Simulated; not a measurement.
**Stability checks on a candidate for TiCo3**

It was relaxed at this level from a cell as deposited in COD.

Theory: DFT PBE, scalar-relativistic, plane waves, PAW. Settings of the last relaxation (4-atom cell): 420 eV, 12×12×12 k points, Gaussian smearing of 0.10 eV, collinear spin.

```
CELL_PARAMETERS angstrom
3.60473 0.00000 0.00000
0.00000 3.60473 0.00000
0.00000 0.00000 3.60473
ATOMIC_POSITIONS crystal
Ti 0.00000 0.00000 0.00000
Co 0.00000 0.50000 0.50000
Co 0.50000 0.00000 0.50000
Co 0.50000 0.50000 0.00000
```

The zero of energy is the elements' standard structures at the same level; no fitted shifts are applied.

Question: These tests were run: energy against the elements; elastic tensor. What do they show?

Answer:

```json
{"test": "energy against the elements", "result": "−0.26 eV/atom"}
{"test": "elastic tensor", "result": "least eigenvalue 90 GPa"}
```

It fails none of these tests. Competing phases weren't compared here. Phonons away from Γ weren't computed.

The magnetic state reached may not be the lowest. The run for the elastic tensor used a 12×12×12 k mesh and Gaussian smearing of 0.20 eV. The cell carries site moments Ti -0.4; Co 1.1 (×3) μB.

Wall-clock times with 4 atoms in the input, where recorded: PBE single point, 5.4 s; PBE cell relaxation, 94 s; PBE elastic-constant run, 5.2 min. They ran on one thread of Intel Xeon Platinum 8488C (Sapphire Rapids). The times give a sense of scale, and aren't a controlled comparison. The hosts were shared with other jobs. The program was a development build.
